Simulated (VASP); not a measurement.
## EuS: band structure with RPBE

**Experimental background.**

“Crystal-field mediated electronic transitions of EuS up to 35 GPa”, 2022, pmc:8786971 reports, for a powder of EuS at 300 K: band gap 1.72 eV (optical).

The system is EuS.

```xyz
2
Lattice="0.0000 2.9785 2.9785 2.9785 0.0000 2.9785 2.9785 2.9785 0.0000" Properties=species:S:1:pos:R:3 pbc="T T T"
Eu    0.0000    0.0000    0.0000
S     2.9785    2.9785    2.9785
```

```
Program                : VASP 6.6.1
Task                   : band structure
Functional             : RPBE
Potentials or basis    : VASP PAW PBE potentials, release 64 (Eu, S)
Cutoff                 : 520 eV
k mesh                 : 8 × 8 × 8
Occupations            : fermi-dirac, width 0.05 eV
Spin                   : collinear spin, ferromagnetic start
Starting moments       : [7.0, 0.0] μB
Further INCAR settings : ALGO = Normal; EDIFF = 1e-06; NBANDS = 22
```

The band gap along the path is none (metal or under the smearing width) and the net moment is 6.99 μB per cell.

Levels at the corners of the path, in eV from the Fermi level:
Spin up:
```
point  band 13  band 14  band 15  band 16  band 17  band 18
    Γ     0.02     0.02     0.02     0.83     1.07     1.07
    X    -0.34    -0.31    -0.12    -0.12     3.05     3.25
    X    -0.34    -0.31    -0.12    -0.12     3.05     3.25
    W    -0.32    -0.31    -0.28     1.89     1.89     3.56
    W    -0.32    -0.31    -0.28     1.89     1.89     3.56
    K    -0.34    -0.30    -0.24     0.78     3.62     4.02
    K    -0.34    -0.30    -0.24     0.78     3.62     4.02
    Γ     0.02     0.02     0.02     0.83     1.07     1.07
    Γ     0.02     0.02     0.02     0.83     1.07     1.07
    L    -0.33    -0.30    -0.28     2.91     3.21     3.64
    L    -0.33    -0.30    -0.28     2.91     3.21     3.64
    U    -0.34    -0.30    -0.24     0.78     3.62     4.02
    U    -0.34    -0.30    -0.24     0.78     3.62     4.02
    W    -0.32    -0.31    -0.28     1.89     1.89     3.56
    W    -0.32    -0.31    -0.28     1.89     1.89     3.56
    L    -0.33    -0.30    -0.28     2.91     3.21     3.64
    L    -0.33    -0.30    -0.28     2.91     3.21     3.64
    K    -0.34    -0.30    -0.24     0.78     3.62     4.02
    U    -0.34    -0.30    -0.24     0.78     3.62     4.02
    X    -0.34    -0.31    -0.12    -0.12     3.05     3.25
```
Spin down:
```csv
point,band 6,band 7,band 8,band 9,band 10,band 11
Γ,-2.70,-2.70,-2.70,1.58,1.89,1.89
X,-3.81,-3.05,-3.05,-0.07,3.92,4.03
X,-3.81,-3.05,-3.05,-0.07,3.92,4.03
W,-4.01,-3.61,-3.61,2.29,2.29,4.19
W,-4.01,-3.61,-3.61,2.29,2.29,4.19
K,-3.99,-3.73,-3.44,1.21,3.81,4.21
K,-3.99,-3.73,-3.44,1.21,3.81,4.21
Γ,-2.70,-2.70,-2.70,1.58,1.89,1.89
Γ,-2.70,-2.70,-2.70,1.58,1.89,1.89
L,-5.15,-3.81,-3.81,2.94,4.09,4.14
L,-5.15,-3.81,-3.81,2.94,4.09,4.14
U,-3.99,-3.73,-3.44,1.21,3.81,4.21
U,-3.99,-3.73,-3.44,1.21,3.81,4.21
W,-4.01,-3.61,-3.61,2.29,2.29,4.19
W,-4.01,-3.61,-3.61,2.29,2.29,4.19
L,-5.15,-3.81,-3.81,2.94,4.09,4.14
L,-5.15,-3.81,-3.81,2.94,4.09,4.14
K,-3.99,-3.73,-3.44,1.21,3.81,4.21
U,-3.99,-3.73,-3.44,1.21,3.81,4.21
X,-3.81,-3.05,-3.05,-0.07,3.92,4.03
```

Run time: 4.5 min on 1 thread of AMD EPYC 9R45 (Zen 5), with other jobs on the host, peak memory 0.46 GiB.

Measured gap of EuS: 1.72 eV (optical; 300 K; powder; “Crystal-field mediated electronic transitions of EuS up to 35 GPa”, 2022, pmc:8786971). This calculation gives 0.00 eV (-1.72 eV). So large a miss can be the level of theory's own, or it may mean another phase, state or a wrong row. Spin-orbit coupling on Eu is left out. The value is that of RPBE, without temperature or zero-point motion. Semilocal functionals fall short of measured gaps as a rule. The run's magnetic order (collinear spin, ferromagnetic start) needn't be the measured crystal's.

Caveat: the log is that of the step along the path at fixed density, whose energy, stress, charges and moments have no meaning; the PAW data sets were made with another functional, which shifts forces and pressure a little; spin-orbit coupling is left out, which moves the levels of the heavy elements; a cell with one magnetic atom can't hold antiferromagnetic order, which such compounds often take; without U or exact exchange the f levels are misplaced, which can close gaps and shift moments and volumes. The state reached can hang on the start; a lower one may exist.
